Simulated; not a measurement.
CuO:

```
CELL_PARAMETERS angstrom
4.16094 0.00000 0.00000
0.00000 4.16094 0.00000
0.00000 0.00000 3.88764
ATOMIC_POSITIONS crystal
Cu 0.50000 0.00000 0.50000
Cu 0.00000 0.50000 0.50000
Cu 0.00000 0.00000 0.00000
O 0.00000 0.00000 0.50000
O 0.50000 0.00000 0.00000
O 0.00000 0.50000 0.00000
```

Measurements of this composition are mostly on another form, of space group No. 15.

Program: an electronic-structure code. Alike in all runs: potentials or basis built-in PAW; no spin polarisation; cell as given; cutoff (eV) 420; smearing fermi-dirac 0.05 eV.

Task: Order these runs on this cell by their pressure, lowest first.
A. level PBEsol+U; U Cu d U = 4.5 eV; k mesh 7 × 7 × 7; points for each segment of the path 14; hubbard projectors ortho-atomic (the default); double counting fll (the default)
B. level LDA; k mesh 7 × 7 × 7; points for each segment of the path 14
C. level BLYP; k mesh 7 × 7 × 7
D. level PBEsol; k mesh 6 × 6 × 6

Result: B (-11.5 GPa), D (-5.4 GPa), A (-3.0 GPa), C (7.5 GPa).

Caveats: an odd number of electrons without spin polarisation forces a metal; a magnetic or distorted state may lie lower; the run has no spin polarisation; the PAW data sets come from PBE, with cores solved anew for the run's functional, which leaves a small shift of forces and pressure; the density of states is complete only up to the lowest level of the last band computed (some runs); the potentials were made for another functional, which shifts forces and pressure (some runs).

Not every run made on this cell is shown here.

Cost: 4 timed runs behind this (inputs of 6 atoms) took 7.9 to 14 s of wall time each, on 2 threads of various Arm Neoverse and Intel Xeon processors. Among them: LDA band structure, 13 s; PBEsol+U band structure, 14 s. Launch command: `dft run input.yaml --threads 2 --pin off --max-ram 5632MiB --backend cpu --events-out ev --progress --plain --runs-dir out`. Each time covers all that its run computed. The hosts were shared, and the program was a development build.
